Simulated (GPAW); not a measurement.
Wanted: an ASE script for a GPAW 26.7.0 run.

```yaml
Task: band structure
Functional: r2SCAN
Potentials_or_basis: GPAW PAW data sets (gpaw-data 1.2.1)
Cutoff: 800 eV
Basis: pw
k_mesh: 8 × 8 × 8
Occupations: fermi-dirac, width 0.05 eV
Spin: no spin polarisation
Maxiter: 150
Band_path: GXWKGLUWLK,UX
Band_points: 60
```

MgSe:

```
Se Mg
1.0
     0.00000    2.72550    2.72550
     2.72550    0.00000    2.72550
     2.72550    2.72550    0.00000
Se Mg
1 1
Cartesian
  2.7255 2.7255 2.7255
  0.0000 0.0000 0.0000
```

The input as run:

run.py

```python
from ase import Atoms
from ase.dft.bandgap import bandgap
from ase.io import write
from ase.units import GPa
from gpaw import GPAW, PW

atoms = Atoms(['Se', 'Mg'],
              cell=[[0.0, 2.7255, 2.7255],
                    [2.7255, 0.0, 2.7255],
                    [2.7255, 2.7255, 0.0]],
              scaled_positions=[[0.5, 0.5, 0.5],
                                [0.0, 0.0, 0.0]],
              pbc=True)

calc = GPAW(mode=PW(800),
            xc='MGGA_X_R2SCAN+MGGA_C_R2SCAN',
            kpts={'size': (8, 8, 8), 'gamma': True},
            occupations={'name': 'fermi-dirac', 'width': 0.05},
            nbands=16,
            convergence={'density': 1e-05, 'energy': 1e-05},
            maxiter=150,
            txt='gpaw.txt')
atoms.calc = calc
energy = atoms.get_potential_energy()
forces = atoms.get_forces()
stress = atoms.get_stress()
calc.write('gs.gpw')
write('result.traj', atoms)
print(f'Energy: {energy:.6f} eV')
print('Forces (eV/A):')
print(forces.round(4))
print('Stress (GPa):', (stress / GPa).round(3))
print('Fermi level:', round(calc.get_fermi_level(), 4), 'eV')
print(f'Gap: {bandgap(calc)[0]:.4f} eV, direct: {bandgap(calc, direct=True)[0]:.4f} eV')

path = atoms.cell.bandpath('GXWKGLUWLK,UX', npoints=60, eps=1e-4)
bs_calc = calc.fixed_density(kpts=path, symmetry='off', nbands=27,
                             convergence={'bands': 'CBM+6.0', 'eigenstates': 1e-6}, txt='bands.txt')
bs = bs_calc.band_structure()
bs.write('bs.json')
print(f'Gap on the path: {bandgap(bs_calc)[0]:.4f} eV')
```

Potentials or basis: GPAW PAW data sets (gpaw-data 1.2.1), pw.

The run is started by

```bash
$ OMP_NUM_THREADS=1 python run.py
```

Results of the run:

The pressure is 0.9 GPa. The band gap on the k mesh is 2.51 eV, indirect (least direct gap 3.54 eV) and the band gap along the path is 2.51 eV, indirect (least direct gap 3.54 eV).

Caveat: the PAW data sets were made with another functional, which shifts forces and pressure a little.

Run time: 3.4 min on 1 thread of Arm Neoverse V1, with other jobs on the host, peak memory 0.34 GiB.
